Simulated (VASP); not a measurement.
**Ga3Sn under changes of volume**

One of the cells (21.357 Å³/atom); the others are scaled copies at fixed shape and fractional positions:

```
Sn Ga
1.0
     4.40422    0.00000    0.00000
     0.00000    4.40422    0.00000
     0.00000    0.00000    4.40422
Sn Ga
1 3
Cartesian
  0.0000 0.0000 0.0000
  2.2021 2.2021 0.0000
  2.2021 0.0000 2.2021
  0.0000 2.2021 2.2021
```

The cell comes from a database or a generator and needn't be the stable form of this composition.

```yaml
Program: VASP 6.6.1
Functional: PBE
Potentials_or_basis: VASP PAW PBE potentials, release 64 (Sn_d, Ga_d)
Cutoff: 520 eV
k_mesh: 6 × 6 × 6
Occupations: fermi-dirac, width 0.05 eV
Spin: no spin polarisation
```

| volume (Å³/atom) | energy over the lowest point (meV/atom) | pressure (GPa) |
| --- | --- | --- |
| 19.682 | 25.56 | 4.9 |
| 20.101 | 14.79 | 3.5 |
| 20.520 | ? | ? |
| 21.357 | 0.33 | 0.4 |
| 21.776 | 0.00 | -0.3 |
| 22.195 | 1.50 | -1.0 |

Question: What does the run at 20.520 Å³/atom give?

Answer: Energy over the lowest point 7.31 meV/atom; pressure 2.3 GPa.

Worked out: A Birch-Murnaghan fit of order 3 (a polynomial in V^(-2/3)) to the other rows has its minimum at 21.63 Å³/atom with B0 = V·E''(V) = 36 GPa and B' = 7.5. It gives 7.31 meV/atom at 20.520 Å³/atom, against the run's 7.31, and -dE/dV = 2.3 GPa, against 2.3.

Energies are extrapolated to zero smearing.

Timing: 6 timed runs behind this (PBE equation of state; inputs of 4 atoms) took 21 to 41 s of wall time each (median 25 s), on one MPI rank of Intel Xeon 6975P-C (Granite Rapids). Launch command: `mpirun -np 1 vasp_std > vasp.out`. The hosts were shared with other jobs, which can slow a run.
